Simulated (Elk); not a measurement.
AlN in Elk: the effect of functional

Crystal: AlN.

```
CELL_PARAMETERS angstrom
0.00000 2.18399 2.18399
2.18399 0.00000 2.18399
2.18399 2.18399 0.00000
ATOMIC_POSITIONS crystal
Al 0.00000 0.00000 0.00000
N 0.25000 0.25000 0.25000
```

Measurements of this composition are mostly on another form, of space group No. 186.

Alike in all runs:

- Program: Elk 11.2.3 (patched build)
- Task: band structure
- Potentials or basis: APW+lo
- rgkmax: 8
- k mesh: 10 × 10 × 10
- Occupations: fermi-dirac, width 0.05 eV
- Spin: no spin polarisation

Task: One run gave: gap on the mesh 4.84 eV. Which functional did it use?
A. TB-mBJ
B. PBEsol
C. LDA

Result: A.

```csv
functional,gap on the mesh (eV)
PBEsol,3.19
LDA,3.24
TB-mBJ,4.84
```

Caveats: some core charge leaks from the spheres; this is a model potential without an energy functional, so only levels have meaning (some runs).

Wall times with 2 atoms in the input: LDA band structure, 40 s; PBEsol band structure, 44 s; TB-mBJ band structure, 2.1 min. They ran on 4 threads of AMD EPYC 7R43 (Zen 3). Each time covers all that its run computed. The hosts were shared, so the times are rough.
